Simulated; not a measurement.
A relaxed cell of Zr₃Si₂ is given with its symmetry left out. It was relaxed at this level from a Materials Project cell.

These are results of an electronic-structure code, DFT PBE, scalar-relativistic, plane waves, PAW, not measurements. Cutoff 420 eV, Γ-centred mesh, Gaussian smearing, no spin polarisation.

```
CELL_PARAMETERS angstrom
7.12146 0.00000 0.00000
0.00000 7.12146 0.00000
0.00000 0.00000 3.69485
ATOMIC_POSITIONS crystal
Zr 0.67413 0.17413 0.50000
Zr 0.32587 0.82587 0.50000
Zr 0.82587 0.67413 0.50000
Zr 0.17413 0.32587 0.50000
Zr 0.50000 0.50000 0.00000
Zr 0.00000 0.00000 0.00000
Si 0.12241 0.62241 0.00000
Si 0.87759 0.37759 0.00000
Si 0.37759 0.12241 0.00000
Si 0.62241 0.87759 0.00000
```

The zero of energy is the elements' standard structures at the same level; no fitted shifts are applied.

(1) Find its symmetry and describe it.

(2) What is its formation energy per atom?

(3) Is it a metal?

Results:

(1) P4/mbm (No. 127). Conventional cell: a = 7.121 Å, c = 3.695 Å. Around Zr on a site of symmetry m2m lie 6 Si at 2.76–2.83 Å and 4 Zr at 3.22 Å; Zr on a site of symmetry 4/m is surrounded by 4 Si at 2.83 Å, 8 Zr at 3.22 Å and 2 Zr at 3.69 Å; Si is surrounded by 1 Si at 2.47 Å and 8 Zr at 2.76–2.83 Å.

(2) −0.90 eV/atom. A negative formation energy is needed for stability but isn't enough: competing phases decide.

(3) Yes, bands cross the Fermi level on the 6×6×10 mesh.

The last run used a 6×6×10 mesh (in the run's order of axes) for its 10-atom cell and Gaussian smearing of 0.10 eV. A later test with randomly moved atoms came back to the same energy, though modes that don't fit the test's cell weren't probed.

Wall times with 10 atoms in the input, where recorded: PBE single point (2 runs), 14 to 67 s each; PBE cell relaxation, 3.3 min. They ran on one thread of AMD EPYC 7R43 (Zen 3). Launch command: `dft run input.yaml --threads 1 --pin off --max-ram 2560MiB --backend cpu --events-out ev --progress --plain --runs-dir out`. Each time covers all that its run computed. The hosts were shared with other jobs. The program was a development build.
